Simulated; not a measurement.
Write the native input for the program that does the following.

| Property | Result |
| --- | --- |
| Task | band structure |
| Functional | PBEsol |
| Potentials or basis | all-electron LAPW, scalar-relativistic |
| Cutoff | 300 eV (chosen from the basis error) |
| Basis error allowed | 0.001 eV/atom |
| k mesh | 9 × 9 × 9 |
| Occupations | fermi-dirac, width 0.05 eV |
| Spin | collinear spin, ferromagnetic start |
| Starting moments | [0.6, 4.0] μB |

The system is MnIr.

```xyz
2
Lattice="1.3246 0.7648 4.2399 -1.3246 0.7648 4.2399 0.0000 -1.5295 4.2399" Properties=species:S:1:pos:R:3 pbc="T T T"
Ir    0.0000    0.0000    0.0000
Mn    0.0000    0.0000    6.3598
```

The cell comes from a database or a generator and needn't be the stable form of this composition.

One way to write it, as run:

input.yaml

```yaml
crystal:
  lattice:
    - [1.3245967099, 0.764756267, 4.2398614195]
    - [-1.3245967099, 0.764756267, 4.2398614195]
    - [0.0, -1.5295125341, 4.2398614195]
  atoms:
    - { symbol: Ir, position: [0.0, 0.0, 0.0], spin: 0.6 }
    - { symbol: Mn, position: [0.5, 0.5, 0.5], spin: 4.0 }
kpoints:
  mp_grid: { grid: [9, 9, 9] }
  band_path:
    path:
      - [0.0, 0.0, 0.0]
      - [0.5, 0.0, 0.0]
      - [0.5, 0.1883562649, -0.1883562649]
    npoints: 6
scf:
  occupations: { method: fermi_dirac, width: 0.05 }
hamiltonian:
  xc: pbesol
  pseudopotentials: { kind: all_electron, lapw: { basis_error: 0.001 } }
magnetization:
  spin_polarized: true
output:
  forces: true
  stress: true
  eigenvalues: true
```

Potentials or basis: all-electron LAPW, scalar-relativistic.

Command:

```sh
$ dft run input.yaml --threads 2 --pin off --max-ram 6144MiB --backend cpu --events-out ev --progress --plain --runs-dir out
```

It gave:

```
Pressure                : -7.4 GPa
Band gap along the path : none (metal or under the smearing width)
Net moment              : 1.21 μB per cell
Absolute moment         : 1.39 μB per cell
Site moments            : Ir -0.08; Mn +1.28 μB
```

Caveat: the k mesh is thin for a metal, which can move the energy by tens of meV per atom; spin-orbit coupling is left out, which moves the levels of the heavy elements; the moment fell far below its start of 4 μB, so a state of higher moment may lie lower in energy.

Run time: 49 s on 2 threads of AMD EPYC 7R13 Processor (Zen 3), with other jobs on the host, peak memory 0.74 GiB.
